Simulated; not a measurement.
**What moves the field gradients of In2Si2O7?**

Cell of run 1: a COD entry, taken as it stands.

Space group C2/m (No. 12); a = 6.6260, b = 8.6040, c = 4.7070 Å, β = 102.94°.

| site | Wyckoff | site symmetry | x | y | z |
| --- | --- | --- | --- | --- | --- |
| In | 4g | 2 | 0.5000 | 0.8077 | 0.0000 |
| Si | 4i | m | 0.2203 | 0.0000 | 0.4101 |
| O5 | 2c | 2/m | 0.0000 | 0.0000 | 0.5000 |
| O6 | 4i | m | 0.3902 | 0.0000 | 0.7177 |
| O8 | 8j | 1 | 0.2348 | 0.1564 | 0.2183 |

One atom of each set is listed; the run and its k-mesh use a cell of 11 atoms with edges of 5.43, 5.43, 4.71 Å.

Relaxed positions (PBE, cell held):

In (0.5000, 0.8063, 0.0000)
Si (0.2218, 0.0000, 0.4110)
O5 (0.0000, 0.0000, 0.5000)
O6 (0.3921, 0.0000, 0.7190)
O8 (0.2370, 0.1575, 0.2214)

All runs are DFT with the program (plane waves and PAW, scalar-relativistic unless spin–orbit coupling is named, Γ-centred meshes, Fermi–Dirac smearing where given) in this cell.

Run 1: PBE, gradients read without the response of the cores, atoms as given; 420 eV, 5×5×5 k-points, smearing 0.02 eV.
Run 2: PBE, gradients read without the response of the cores, atoms relaxed; 420 eV, 5×5×5 k-points, smearing 0.02 eV.
Run 3: r2SCAN, gradients read without the response of the cores, at the relaxed atoms; 500 eV, 5×5×5 k-points, smearing 0.02 eV.

```json
{"run": "1", "In V_zz (η)": "8.51 (0.19)", "Si V_zz (η)": "1.71 (0.55)", "O5 V_zz (η)": "9.71 (0.14)", "O6 V_zz (η)": "-8.09 (0.46)", "O8 V_zz (η)": "-7.63 (0.58)"}
{"run": "2", "In V_zz (η)": "8.27 (0.24)", "Si V_zz (η)": "1.81 (0.45)", "O5 V_zz (η)": "9.88 (0.12)", "O6 V_zz (η)": "-7.97 (0.46)", "O8 V_zz (η)": "-7.61 (0.58)"}
{"run": "3", "In V_zz (η)": "?", "Si V_zz (η)": "?", "O5 V_zz (η)": "?", "O6 V_zz (η)": "?", "O8 V_zz (η)": "?"}
```

V_zz in 10²¹ V/m².

Task: Estimate the row of run 3.

Result: In: 8.20 (0.24); Si: 1.79 (0.43); O5: 9.73 (0.12); O6: -7.88 (0.47); O8: -7.29 (0.60). It lies nearest to run 2, from whose tensors on these sites it differs by 0.38 at most (largest principal value of the difference, on O8). Taken one at a time, the functional (r2SCAN with its higher cutoff) moves the tensors on these sites by up to 0.38 (largest principal value of the change, on O8), the positions of the atoms (as given or relaxed) by 0.31 (In).

Without spin–orbit coupling (the program notes it for In) the gradients can shift by some per cent, and by up to a factor of two, as the program warns. In run 3 the atoms aren't at the calculated equilibrium (largest force 0.28 eV/Å). The cell isn't the equilibrium one in runs 1, 2 (calculated pressure 8, 7 GPa), and the entry's cell may itself be off.

Timing: 3 timed runs behind this (inputs of 11 atoms) took 13 to 33 s of wall time each, on one thread of Intel Xeon Platinum 8375C (Ice Lake). Launch command: `dft run input.yaml --threads 1 --pin off --max-ram 3072MiB --backend cpu --events-out ev --progress --plain --runs-dir out`. The hosts were shared, and the program was a development build.
